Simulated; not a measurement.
# RbLiS: a relaxation

Aim: relax the cell and atoms of RbLiS.

Program: an electronic-structure code. Level of theory: DFT PBEsol, scalar-relativistic, plane waves, PAW. These are calculated values, not measurements.

**1. The structure to begin with**

Symmetry: P4/nmm, No. 129, tetragonal system. The conventional cell has a = 4.424 Å, b = 4.424 Å, c = 7.255 Å, α = 90.00°, β = 90.00°, γ = 90.00°. Around Rb (site symmetry 4mm) lie 4 Li at 3.33 Å and 6 S at 3.34 to 3.79 Å. Li (site symmetry -4m2) is surrounded by 4 S at 2.57 Å. Around S (site symmetry 4mm) lie 4 Li at 2.57 Å and 5 Rb at 3.34 to 3.47 Å.

As a file:

```
CELL_PARAMETERS angstrom
4.42400 0.00000 0.00000
0.00000 4.42400 0.00000
0.00000 0.00000 7.25500
ATOMIC_POSITIONS crystal
Rb 0.00000 0.50000 0.65760
Rb 0.50000 0.00000 0.34240
Li 0.00000 0.00000 0.00000
Li 0.50000 0.50000 0.00000
S 0.00000 0.50000 0.17980
S 0.50000 0.00000 0.82020
```

The structure comes from the Crystallography Open Database.

**2. Probe: one point at the start**

Input file input.yaml:

```yaml
crystal:
  lattice:
    - [4.424, 0.0, 0.0]
    - [0.0, 4.424, 0.0]
    - [0.0, 0.0, 7.255]
  atoms:
    - { symbol: Rb, position: [0.0, 0.5, 0.6576] }
    - { symbol: Rb, position: [0.5, 0.0, 0.3424] }
    - { symbol: Li, position: [0.0, 0.0, 0.0] }
    - { symbol: Li, position: [0.5, 0.5, 0.0] }
    - { symbol: S, position: [0.0, 0.5, 0.1798] }
    - { symbol: S, position: [0.5, 0.0, 0.8202] }
basis:
  ecutwfc: 420
kpoints:
  mp_grid: { grid: [4, 4, 4] }
hamiltonian:
  xc: pbesol
scf:
  occupations: { method: gaussian, width: 0.1 }
output:
  forces: true
  stress: true
  eigenvalues: true
```

Command:

```
> dft run input.yaml --threads 4 --pin off --max-ram 9216MiB --backend cpu --events-out ev --progress --plain --runs-dir out
```

Log, cut to the lines that bear on the results:

```text
[...]
SCF converged after 7 iterations
Free energy (F): -8617.093630 eV
[...]
E sigma→0 (E₀):  -8617.093630 eV
Fermi energy:    5.359022 eV
[...]
--- Forces (eV/Å), atoms counted from 1 ---
  atom   1  Rb     0.00000000     0.00000000     0.07649974
  atom   2  Rb     0.00000000     0.00000000    -0.07649974
  atom   3  Li    -0.00000000     0.00000000     0.00000000
  atom   4  Li    -0.00000000     0.00000000     0.00000000
  atom   5  S      0.00000000     0.00000000    -0.10518223
  atom   6  S      0.00000000     0.00000000     0.10518223
[...]
--- Stress (GPa, compression-positive) ---
       -1.156277       0.000000       0.000000
        0.000000      -1.156277       0.000000
        0.000000       0.000000      -0.918495
  P = ⅓ Tr σ = -1.0770 GPa (-10.770 kbar)
--- Band table (eV; the first three rows and the last of 18) ---
  k-point 0: bands = ["-39.8005", "-39.7896", "-22.1521", "-22.0695", "-6.7398", "-6.6208", "-6.3464", "-6.3464", "-6.1823", "-6.0650", "-6.0650", "-5.6314", "2.5938", "3.0154", "3.0154", "3.6529", "3.9159", "3.9159", "6.7303", "7.4647", "8.3735", "8.6888", "9.9899"]
[...]
```

Wall time 2.2 s (4 threads of Intel Xeon Platinum 8488C (Sapphire Rapids), shared host); peak memory 0.5 GiB.

The probe gives pressure -1.1 GPa, largest force 0.11 eV/Å, gap on this mesh 2.75 eV. By this gap the next run takes a mesh of 6×6×4 and a smearing of 0.02 eV.

**3. The relaxation**

Changes to input.yaml since step 2:

```diff
@@ -15,3 +15,3 @@
 kpoints:
-  mp_grid: { grid: [4, 4, 4] }
+  mp_grid: { grid: [6, 6, 4] }
 hamiltonian:
@@ -19,3 +19,3 @@
 scf:
-  occupations: { method: gaussian, width: 0.1 }
+  occupations: { method: gaussian, width: 0.02 }
 output:
@@ -24 +24,10 @@
   eigenvalues: true
+  write_density: true
+  write_potential: true
+  elf: true
+  volumetric_format: npy
+relax:
+  adjacent_minimum: "off"
+  f_tol: 0.005
+  max_steps: 80
+  cell: { stress_tol: 0.05 }
```

Command:

```
> dft run input.yaml --threads 4 --pin off --max-ram 9216MiB --backend cpu --events-out ev --progress --plain --runs-dir out
```

Log:

```text
Warning: RAYON_NUM_THREADS=4 ignored (pool sized by the plan → 4); use --threads N
Engine: dft, x86_64-unknown-linux-gnu
Pseudopotentials: kind: paw
Pseudopotential: Rb, paw, valence charge 9, recommended cutoff 420 eV (normal), Rb.paw
Pseudopotential: Li, paw, valence charge 3, recommended cutoff 420 eV (normal), Li.paw
Pseudopotential: S, paw, valence charge 6, recommended cutoff 420 eV (normal), S.paw
Functional definition: PBEsol
  exchange = pbesol_x
  correlation = pbesol_c
Crystal: 6 atoms, lattice volume = 141.993 Å³
Basis set: ecut = 420 eV, 2801 PW (Γ), exchange–correlation on 60×60×100 points (8 copies of the dense FFT grid, shifted against one another)
Bands: 24, of which v1, the nominal top of the filled ones, is band 18 counted from 1 (17 counted from 0)
Symmetry: 16 space group operations
Space group: P4/nmm (ITA 129), of the structure as read, at distance tolerance 5.2e-5 Å
k-points: 30 of 144
Non-local potential: Rb, projectors of the file, l = 0: 3, l = 1: 2, l = 2: 2
Non-local potential: Li, projectors of the file, l = 0: 3, l = 1: 2, l = 2: 1
Non-local potential: S, projectors of the file, l = 0: 2, l = 1: 2, l = 2: 2
PAW form: soft (Blöchl's): semilocal exchange-correlation on the pseudo side does not see the compensation charge
PAW frozen core: Rb, regenerated for the run's functional, and the local potential with it (the file was generated under x = pbe(κ = 0.804, μ = 0.2195149727645171), c = pbe(β = 0.06672455060314922))
PAW frozen core: S, regenerated for the run's functional, and the local potential with it (the file was generated under x = pbe(κ = 0.804, μ = 0.2195149727645171), c = pbe(β = 0.06672455060314922))
PAW one-centre angular grid: Rb, 110 points (default); XC on 64 Gauss nodes
PAW one-centre angular grid: Li, 110 points (default); XC on 64 Gauss nodes
PAW one-centre angular grid: S, 110 points (default); XC on 64 Gauss nodes
Initial density: superposition of atomic densities (neutral atoms: chi_scale 0, normalization atom), corrected by the library's trained network
Initial wavefunctions: pseudopotential atomic-orbital guess
Functional: x = pbesol(κ = 0.804, μ = 0.12345679012345678), c = pbesol(β = 0.046)
SCF iter   1: F=—  HF=-8617.105469 eV  |F-HF|=—  |Δ(HF+E_count)|=         —  Δρ=3.27e-3  dr2=2.84e-2  ethr=1.77e-3  ⟨swp⟩=7.2  Hψ=3798  notcnv=0
preconditioner: auto → Resta (q_TF=auto, 2.171 Å⁻¹)  ε∞=3.1  [insulator: Δε(μ)=2.666 eV  Ē_g=11.448 eV  σ=0.020 eV  W_gap=1.00  n_scr=20 (ndim 8)  ℏωp=16.5 eV  f_vac=0.021  D(μ)=0.00/eV (n_scr^D=0)  ε∞_Penn≈3.1]
SCF iter   2: F=—  HF=-8617.096097 eV  |F-HF|=—  |Δ(HF+E_count)|=   9.37e-3  Δρ=1.24e-3  dr2=3.81e-3  ethr=7.90e-5  ⟨swp⟩=2.6  Hψ=1363  notcnv=0  defer=51
SCF iter   3: F=—  HF=-8617.095394 eV  |F-HF|=—  |Δ(HF+E_count)|=   7.03e-4  Δρ=3.72e-4  dr2=1.71e-4  ethr=1.06e-5  ⟨swp⟩=2.4  Hψ=1109  notcnv=0  defer=51
SCF iter   4: F=—  HF=-8617.095452 eV  |F-HF|=—  |Δ(HF+E_count)|=   5.86e-5  Δρ=1.15e-4  dr2=4.35e-5  ethr=4.74e-7  ⟨swp⟩=2.2  Hψ=1039  notcnv=0  defer=51
SCF iter   5: F=—  HF=-8617.095638 eV  |F-HF|=—  |Δ(HF+E_count)|=   1.86e-4  Δρ=2.67e-5  dr2=1.48e-6  ethr=1.21e-7  ⟨swp⟩=2.0  Hψ=849  notcnv=0  defer=51
SCF iter   6: F=—  HF=-8617.095641 eV  |F-HF|=—  |Δ(HF+E_count)|=   2.47e-6  Δρ=7.82e-6  dr2=1.20e-7  ethr=4.11e-9  ⟨swp⟩=2.0  Hψ=1087  notcnv=0  defer=51
SCF iter   7: F=-8617.095641 eV  HF=-8617.095641 eV  |F-HF|=1.11e-8  |Δ(HF+E_count)|=   2.23e-7  Δρ=2.08e-6  dr2=9.68e-9  ethr=2.78e-10  ⟨swp⟩=14.2  Hψ=5801  notcnv=0
SCF 1 converged in 7 iterations: F = -8617.095641 eV  dr2 = 9.68e-9
relax step   1: F+E_penalty+E_count = -8617.09564087 eV  Δ(F+E_penalty+E_count) = +0.000e0 eV  max|allowed force component| = 1.047e-1 eV/Å  Δτ_max = 0.0000 Å  P = -1.078 GPa  Ω = 141.993 Å³  (7 SCF iters, dr2 threshold 1.00e-7 eV, accepted)
Crystal: 6 atoms, lattice volume = 138.004 Å³
Basis set: ecut = 420 eV, 2697 PW (Γ), exchange–correlation on 60×60×100 points (8 copies of the dense FFT grid, shifted against one another)
Initial density: handed on by an earlier stage of this run
Initial wavefunctions: those handed on with the density
iter 1 solved again at ethr=8.34e-6 eV; its pass at ethr=3.10e-3 eV (dr2=3.00e-3 eV) is discarded
SCF iter   1: F=—  HF=-8617.116981 eV  |F-HF|=—  |Δ(HF+E_count)|=         —  Δρ=6.42e-4  dr2=3.03e-3  ethr=8.34e-6  ⟨swp⟩=2.0  Hψ=4210  notcnv=0
preconditioner: auto → Resta (q_TF=auto, 2.181 Å⁻¹)  ε∞=3.1  [insulator: Δε(μ)=2.857 eV  Ē_g=11.542 eV  σ=0.020 eV  W_gap=1.00  n_scr=20 (ndim 8)  ℏωp=16.7 eV  f_vac=0.015  D(μ)=0.00/eV (n_scr^D=0)  ε∞_Penn≈3.1]
SCF iter   2: F=—  HF=-8617.116334 eV  |F-HF|=—  |Δ(HF+E_count)|=   6.46e-4  Δρ=3.49e-4  dr2=4.78e-4  ethr=8.34e-6  ⟨swp⟩=2.1  Hψ=894  notcnv=0
SCF iter   3: F=—  HF=-8617.116385 eV  |F-HF|=—  |Δ(HF+E_count)|=   5.03e-5  Δρ=9.97e-5  dr2=2.97e-5  ethr=1.33e-6  ⟨swp⟩=2.0  Hψ=893  notcnv=0
SCF iter   4: F=—  HF=-8617.116390 eV  |F-HF|=—  |Δ(HF+E_count)|=   5.82e-6  Δρ=2.45e-5  dr2=1.03e-6  ethr=8.24e-8  ⟨swp⟩=2.3  Hψ=1030  notcnv=0
SCF iter   5: F=-8617.116392 eV  HF=-8617.116392 eV  |F-HF|=4.12e-8  |Δ(HF+E_count)|=   1.43e-6  Δρ=4.51e-6  dr2=4.93e-8  ethr=1.67e-9  ⟨swp⟩=11.6  Hψ=5823  notcnv=0
SCF 2 converged in 5 iterations: F = -8617.116392 eV  dr2 = 4.93e-8
relax step   2: F+E_penalty+E_count = -8617.11639180 eV  Δ(F+E_penalty+E_count) = -2.075e-2 eV  max|allowed force component| = 3.130e-2 eV/Å  Δτ_max = 0.0167 Å  P = -0.232 GPa  Ω = 138.004 Å³  energy of the carried Pulay correction = +6.419e-5 eV  (5 SCF iters, dr2 threshold 6.00e-7 eV, accepted)
Crystal: 6 atoms, lattice volume = 136.979 Å³
Basis set: ecut = 420 eV, 2641 PW (Γ), exchange–correlation on 60×60×100 points (8 copies of the dense FFT grid, shifted against one another)
iter 1 solved again at ethr=5.77e-7 eV; its pass at ethr=3.10e-3 eV (dr2=2.08e-4 eV) is discarded
SCF iter   1: F=—  HF=-8617.117275 eV  |F-HF|=—  |Δ(HF+E_count)|=         —  Δρ=2.24e-4  dr2=2.03e-4  ethr=5.77e-7  ⟨swp⟩=3.2  Hψ=4442  notcnv=0
preconditioner: auto → Resta (q_TF=auto, 2.184 Å⁻¹)  ε∞=3.1  [insulator: Δε(μ)=2.863 eV  Ē_g=11.561 eV  σ=0.020 eV  W_gap=1.00  n_scr=20 (ndim 8)  ℏωp=16.8 eV  f_vac=0.015  D(μ)=0.00/eV (n_scr^D=0)  ε∞_Penn≈3.1]
SCF iter   2: F=—  HF=-8617.117233 eV  |F-HF|=—  |Δ(HF+E_count)|=   4.15e-5  Δρ=1.30e-4  dr2=4.63e-5  ethr=5.64e-7  ⟨swp⟩=1.8  Hψ=782  notcnv=0
SCF iter   3: F=—  HF=-8617.117350 eV  |F-HF|=—  |Δ(HF+E_count)|=   1.17e-4  Δρ=2.61e-5  dr2=3.09e-6  ethr=1.29e-7  ⟨swp⟩=2.3  Hψ=936  notcnv=0
SCF iter   4: F=-8617.117350 eV  HF=-8617.117350 eV  |F-HF|=1.04e-7  |Δ(HF+E_count)|=   1.63e-7  Δρ=8.09e-6  dr2=1.09e-7  ethr=4.31e-10  ⟨swp⟩=9.2  Hψ=5617  notcnv=0
SCF 3 converged in 4 iterations: F = -8617.117350 eV  dr2 = 1.09e-7
relax step   3: F+E_penalty+E_count = -8617.11735033 eV  Δ(F+E_penalty+E_count) = -9.585e-4 eV  max|allowed force component| = 1.091e-2 eV/Å  Δτ_max = 0.0088 Å  P = +0.010 GPa  Ω = 136.979 Å³  energy of the carried Pulay correction = +8.099e-5 eV  (4 SCF iters, dr2 threshold 1.55e-7 eV, accepted)
Crystal: 6 atoms, lattice volume = 136.975 Å³
iter 1 solved again at ethr=4.61e-8 eV; its pass at ethr=3.10e-3 eV (dr2=1.66e-5 eV) is discarded
SCF iter   1: F=—  HF=-8617.117244 eV  |F-HF|=—  |Δ(HF+E_count)|=         —  Δρ=1.00e-4  dr2=1.74e-5  ethr=4.61e-8  ⟨swp⟩=3.1  Hψ=3863  notcnv=0
preconditioner: auto → Resta (q_TF=auto, 2.184 Å⁻¹)  ε∞=3.1  [insulator: Δε(μ)=2.866 eV  Ē_g=11.562 eV  σ=0.020 eV  W_gap=1.00  n_scr=20 (ndim 8)  ℏωp=16.8 eV  f_vac=0.016  D(μ)=0.00/eV (n_scr^D=0)  ε∞_Penn≈3.1]
SCF iter   2: F=—  HF=-8617.117375 eV  |F-HF|=—  |Δ(HF+E_count)|=   1.30e-4  Δρ=4.24e-5  dr2=2.42e-6  ethr=4.61e-8  ⟨swp⟩=2.0  Hψ=1067  notcnv=0
SCF iter   3: F=—  HF=-8617.117370 eV  |F-HF|=—  |Δ(HF+E_count)|=   4.72e-6  Δρ=1.24e-5  dr2=2.14e-7  ethr=6.73e-9  ⟨swp⟩=2.6  Hψ=1111  notcnv=0
SCF iter   4: F=-8617.117370 eV  HF=-8617.117370 eV  |F-HF|=1.74e-9  |Δ(HF+E_count)|=   2.01e-8  Δρ=1.51e-6  dr2=4.16e-9  ethr=2.07e-11  ⟨swp⟩=7.6  Hψ=4828  notcnv=0
SCF 4 converged in 4 iterations: F = -8617.117370 eV  dr2 = 4.16e-9
relax step   4: F+E_penalty+E_count = -8617.11736997 eV  Δ(F+E_penalty+E_count) = -1.964e-5 eV  max|allowed force component| = 4.985e-3 eV/Å  Δτ_max = 0.0033 Å  P = +0.011 GPa  Ω = 136.975 Å³  energy of the carried Pulay correction = +8.104e-5 eV  (4 SCF iters, dr2 threshold 7.43e-9 eV, accepted)
Initial wavefunctions: pseudopotential atomic-orbital guess (no wavefunctions were taken with the density)
iter 1 solved again at ethr=1.14e-6 eV; its pass at ethr=3.10e-3 eV (dr2=4.11e-4 eV) is discarded
SCF iter   1: F=—  HF=-8617.117158 eV  |F-HF|=—  |Δ(HF+E_count)|=         —  Δρ=1.11e-5  dr2=2.59e-8  ethr=1.14e-6  ⟨swp⟩=3.2  Hψ=5742  notcnv=0
eigensolver tolerance schedule: the retry pair's looser diagonalisation over-reported the residual by 15842.97 of it (diagonalisation noise at an unbounded share of the residual, at the tolerance the schedule requests for it); recorded, not acted on — ethr = c·dr2/N_el stays at c = 1.0e-1
preconditioner: auto → Resta (q_TF=auto, 2.184 Å⁻¹)  ε∞=3.1  [insulator: Δε(μ)=2.865 eV  Ē_g=11.562 eV  σ=0.020 eV  W_gap=1.00  n_scr=20 (ndim 8)  ℏωp=16.8 eV  f_vac=0.016  D(μ)=0.00/eV (n_scr^D=0)  ε∞_Penn≈3.1]
SCF iter   2: F=—  HF=-8617.117289 eV  |F-HF|=—  |Δ(HF+E_count)|=   1.31e-4  Δρ=5.48e-6  dr2=7.16e-9  ethr=7.20e-11  ⟨swp⟩=3.4  Hψ=1796  notcnv=0
SCF iter   3: F=—  HF=-8617.117289 eV  |F-HF|=—  |Δ(HF+E_count)|=   1.94e-8  Δρ=1.08e-6  dr2=9.79e-10  ethr=1.99e-11  ⟨swp⟩=2.0  Hψ=1257  notcnv=0
SCF iter   4: F=—  HF=-8617.117289 eV  |F-HF|=—  |Δ(HF+E_count)|=  1.20e-10  Δρ=4.78e-7  dr2=1.68e-10  ethr=2.72e-12  ⟨swp⟩=2.1  Hψ=1262  notcnv=0
SCF iter   5: F=-8617.117289 eV  HF=-8617.117289 eV  |F-HF|=1.09e-11  |Δ(HF+E_count)|=  6.55e-11  Δρ=6.56e-8  dr2=9.46e-12  ethr=1.00e-12  ⟨swp⟩=6.4  Hψ=3493  notcnv=0
SCF 5 converged in 5 iterations: F = -8617.117289 eV  dr2 = 9.46e-12
relax step   5: F+E_penalty+E_count = -8617.11728938 eV  Δ(F+E_penalty+E_count) = +8.059e-5 eV  max|allowed force component| = 4.976e-3 eV/Å  Δτ_max = 0.0000 Å  P = +0.011 GPa  Ω = 136.975 Å³  stress off target by 1.20e-2 GPa  SCF on the basis re-selected at this cell (its energy is not comparable with the rows above)  (5 SCF iters)
basis re-selected at this cell: Δ(F+E_penalty+E_count) = +8.059e-5 eV, ΔP = +0.000 GPa vs the last step (what re-selecting the basis moved, of the pressure what is left beyond the Pulay correction that the steps carried, after the strain that the cell walked since its last selection, with what the two solves' SCF thresholds leave and, on support functions, any second-order correction that the steps lacked; it is no measure of the basis error at this ecutwfc). This SCF's stress stands 1.20e-2 GPa from its target on what of the cell is left free (relax.cell.stress_tol is 5.00e-2 GPa) and its largest allowed force component is 4.98e-3 eV/Å (relax.f_tol is 5.00e-3 eV/Å): within both
SCF converged after 5 iterations
Free energy (F): -8617.117289 eV
Harris-Foulkes:  -8617.117289 eV  (|F-HF|=1.09e-11)
Internal energy: -8617.117289 eV  (E = F + TS)
E sigma→0 (E₀):  -8617.117289 eV
Fermi energy:    5.723523 eV
--- Per-component energies (eV) ---
  E_band       = -300.574385
  E_kinetic    = 646.291819
  E_local      = -1435.077543  (includes V_loc(G=0)·N_el)
  E_nonlocal   = 340.099299
  E_hartree    = 368.436771
  E_xc         = -475.222853
  E_vxc        = -479.191928  (∫ρ·V_xc dr)
  E_paw        = -6346.083749  (= ΣΔE_a)
  E_vpaw       = -109.569598  (= ΣTr[D̂ρ^β])
  E_aug_tail   = 0.000023  (compensation charges beyond the density's cutoff)
  E_ewald      = -1715.932297
  E_core_change = 0.371240  (= ΣΔE_core)
  E_smearing   = -0.000000  (= −TS)
  E_closure    = 0.000000  (closes the sum)
  Σ components = -8617.117289   (vs F -8617.117289, Δ=0.00e0)
--- Forces (eV/Å), atoms counted from 1 ---
  atom   1  Rb    -0.00000000     0.00000000    -0.00342159
  atom   2  Rb     0.00000000     0.00000000     0.00342159
  atom   3  Li     0.00000000     0.00000000    -0.00000000
  atom   4  Li    -0.00000000     0.00000000    -0.00000000
  atom   5  S      0.00000000     0.00000000    -0.00497550
  atom   6  S     -0.00000000     0.00000000     0.00497550
  max |Σ_I F_I| component: 1.39e-17 eV/Å
--- Stress (GPa, compression-positive) ---
        0.011965       0.000000      -0.000000
        0.000000       0.011965       0.000000
       -0.000000       0.000000       0.008658
  P = ⅓ Tr σ = 0.0109 GPa (0.109 kbar)
--- Band table (eV; the first three rows and the last of 30) ---
  k-point 0: bands = ["-39.3823", "-39.3693", "-21.8250", "-21.7360", "-6.5363", "-6.3456", "-6.0195", "-6.0195", "-5.8668", "-5.7291", "-5.7291", "-5.3217", "2.8371", "3.2332", "3.2332", "3.9288", "4.2209", "4.2209", "7.1562", "7.7463", "8.7413", "8.9396", "10.3770", "10.3770"]
  k-point 1: bands = ["-39.3823", "-39.3693", "-21.8248", "-21.7363", "-6.6783", "-6.2170", "-6.0160", "-6.0160", "-5.8778", "-5.7328", "-5.7328", "-5.2598", "2.7412", "3.2036", "3.2036", "3.6392", "4.2569", "4.2569", "7.7013", "7.7155", "8.9926", "9.1382", "10.3109", "10.6044"]
  k-point 2: bands = ["-39.3823", "-39.3693", "-21.8246", "-21.7365", "-6.7594", "-6.1753", "-6.0123", "-6.0123", "-5.8534", "-5.7367", "-5.7367", "-5.2071", "2.6572", "3.1759", "3.1759", "3.3880", "4.2907", "4.2907", "7.6868", "8.3778", "9.0439", "9.4532", "9.8677", "11.0701"]
  k-point 29: bands = ["-39.3756", "-39.3756", "-21.7582", "-21.7582", "-6.3067", "-6.3067", "-6.2778", "-6.2778", "-5.8863", "-5.8863", "-5.5803", "-5.5803", "2.6822", "2.6822", "3.0218", "3.0218", "3.5437", "3.5437", "9.0321", "9.0321", "10.2887", "10.2887", "11.1992", "11.1992"]
--- Relaxed structure (4 steps of the walk, 4 accepted, 1 SCFs on fresh bases) ---
  F+E_penalty+E_count = -8617.11728938 eV   max|allowed force component| = 4.976e-3 eV/Å   (the final SCF, on the basis selected at the relaxed cell)
  cell:  # Å, volume = 136.9753 Å³
    - [4.363437693825946, 3.2663524783033206e-34, 0.0]
    - [3.2663524783033206e-34, 4.363437693825946, 0.0]
    - [0.0, 0.0, 7.19423852522717]
  atoms:
    - { symbol: Rb, position: [-9.919783551242937e-36, 0.5, 0.6602459682020038] }
    - { symbol: Rb, position: [0.5, -9.63636116406455e-37, 0.3397540317979964] }
    - { symbol: Li, position: [1.1847055784055844e-35, -1.9839567102485862e-36, -9.962804249809583e-21] }
    - { symbol: Li, position: [0.5, 0.5, -9.962804249809264e-21] }
    - { symbol: S, position: [3.344384168704753e-36, 0.5, 0.17673799744746793] }
    - { symbol: S, position: [0.5, 1.7572188005058876e-36, 0.8232620025525326] }
```

It took 7.7 s on 4 threads of Intel Xeon Platinum 8488C (Sapphire Rapids), shared host; peak memory 0.56 GiB.

Step by step:

| step | energy from step 1 (eV/cell) | largest force component (eV/Å) | pressure (GPa) | volume (Å³) |
| --- | --- | --- | --- | --- |
| 1 | 0.0000 | 0.1047 | -1.08 | 141.99 |
| 2 | -0.0208 | 0.0313 | -0.23 | 138.00 |
| 3 | -0.0217 | 0.0109 | 0.01 | 136.98 |
| 4 | -0.0217 | 0.0050 | 0.01 | 136.98 |
| 5 | -0.0216 | 0.0050 | 0.01 | 136.98 |

Step 1 is the start. Step 5 repeats the geometry before it on a plane-wave basis chosen anew for that cell, so its energy need not be comparable with the rows above.

|  | before | after | change |
| --- | --- | --- | --- |
| a (Å) | 4.424 | 4.363 | -1.4 % |
| b (Å) | 4.424 | 4.363 | -1.4 % |
| c (Å) | 7.255 | 7.194 | -0.8 % |
| volume (Å³/atom) | 23.67 | 22.83 | -3.5 % |
| shortest distance (Å) | 2.568 | 2.525 | -1.7 % |
| space group (0.01 Å) | P4/nmm | P4/nmm | same |

The run keeps the 16 symmetry operations of the start, so it could not have lowered the symmetry.

Density in a lattice plane of the grid's cell (edges 4.36 and 7.19 Å, at 0.000 of the third edge), which holds Rb and Li and S.

Ten even steps from ' ' (0.01 e/Å³) to '@' (9.42 e/Å³):
```
--..                      ..
            ......          
          ..      ..        
          ..      ..        
            ......          
                            
                            
                            
                            
                            
            ......          
          ..::::::..        
          ..........        
          ..::..::..        
            ......          
                            
                            
                            
--..                      ..
@@==                      ==
```
Columns run along the first of these edges and rows up along the second, over one cell in 14 and 20 even steps from the bottom left corner. Atoms in the plane (fractional): Rb at (0.50, 0.34), Li at (0.00, 1.00), S at (0.50, 0.82).

ELF in the same plane.

Ten even steps from ' ' (0.00) to '@' (1.00):
```
@@++  --##%%%%%%%%%%##--  ++
    ..**%%%%##**##%%%%**..  
  ..++##%%%%--  --%%%%##++..
  ..++##%%%%--  --%%%%##++..
  ..==##%%%%######%%%%##==..
    ::++##%%%%%%%%%%##++::  
    ..--++##########++--..  
      ..::::::--::::::..    
                            
        ..--++++++--..      
      ::**%%%%%%%%%%**::    
      ==%%%%##++##%%%%==    
      ++%%%%--  --%%%%++    
      ==%%%%++::++%%%%==    
      ..**%%%%%%%%%%**..    
        ::++##%%##++::      
          ..::::::..        
                            
@@**    ..::------::..    **
@@@@..  ==**######**==  ..@@
```
Columns run along the first of these edges and rows up along the second, over one cell in 14 and 20 even steps from the bottom left corner. Atoms in the plane (fractional): Rb at (0.50, 0.34), Li at (0.00, 1.00), S at (0.50, 0.82).

Both are smooth fields of the valence electrons: close to the nuclei they are not physical.

Maxima of ELF outside the ion cores: 0.88 in the shell around S, 0.9 Å from S.

[end of part 1 of 2]
